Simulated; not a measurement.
# Several inputs for KAsO3

Cell: a refined structure from the COD (listed for 573 K).

Space group P-1 (No. 2); a = 7.5548, b = 7.5548, c = 10.2850 Å, α = 85.91°, β = 68.94°, γ = 74.94°.

```csv
site,Wyckoff,site symmetry,x,y,z
K1,2i,1,0.9051,0.1057,0.8408
K3,2i,1,0.7569,0.2341,0.4988
K5,2i,1,0.3027,0.4825,0.8281
As7,2i,1,0.4704,0.9744,0.7960
As9,2i,1,0.7303,0.7329,0.5233
As11,2i,1,0.8190,0.6404,0.7976
O13,2i,1,0.5819,0.1379,0.7640
O15,2i,1,0.2401,0.9981,0.8850
O17,2i,1,0.5081,0.8645,0.6395
O19,2i,1,0.5830,0.7856,0.8739
O21,2i,1,0.8802,0.8602,0.4510
O23,2i,1,0.6464,0.6204,0.4400
O25,2i,1,0.8020,0.5774,0.6418
O27,2i,1,0.9898,0.7478,0.7640
O29,2i,1,0.8039,0.4619,0.8936
```

One atom of each set is listed.

Reference run. Level of theory: DFT, PBE, plane waves and PAW, scalar-relativistic, 420 eV cutoff, Γ-centred 3×3×2 k-points, Fermi–Dirac smearing 0.02 eV.

It gives V_zz (10²¹ V/m²) As9 -18.91 (η 0.62), O21 13.62 (η 0.04), K5 3.24 (η 0.56), among others. Each of these runs changes the input as listed (caps on SCF iterations aside):

A. kpoints.mp_grid.grid: [3, 3, 2] → [2, 2, 2]; basis.ecutwfc: not typed → 350 eV; scf.initial_density.chi_scale: not typed → 0.0
B. scf.max_iter: not typed → 3

**Question.** How does each run end, and how far do the gradients move?

**Answer.** 

```json
{"run": "A", "As9 V_zz (η)": "-18.86 (0.62)", "O21 V_zz (η)": "13.52 (0.04)", "K5 V_zz (η)": "3.23 (0.56)", "largest change of a gradient tensor, all atoms": "0.17", "note": "converged; cutoff below the recommended one; mesh coarser than the reference's"}
{"run": "B", "As9 V_zz (η)": "–", "O21 V_zz (η)": "–", "K5 V_zz (η)": "–", "largest change of a gradient tensor, all atoms": "–", "note": "not converged"}
```

Run A moves a gradient tensor by up to 0.17, on O17 (V_zz from 12.84 to 12.67). Run B holds a cap of too few SCF iterations.

Run A changes kpoints.mp_grid.grid, basis.ecutwfc together, so the table can't tell their shares apart.

On the reference run: The calculated pressure of 7 GPa (PBE) comes largely from the unrelaxed atoms: it is 1.3 GPa once they are relaxed in the same cell. The largest force is 1.8 eV/Å, so the atoms aren't at the calculated equilibrium and relaxing them would move these values.

Cost: 4 timed runs behind this (inputs of 30 atoms; 1 unconverged or failed) lasted 40 s to 6.2 min of wall time each, on one thread of Intel Xeon Platinum 8375C (Ice Lake). Launch command: `dft run input.yaml --threads 1 --pin off --max-ram 3072MiB --backend cpu --events-out ev --progress --plain --runs-dir out`. The hosts were shared, and the program was a development build.
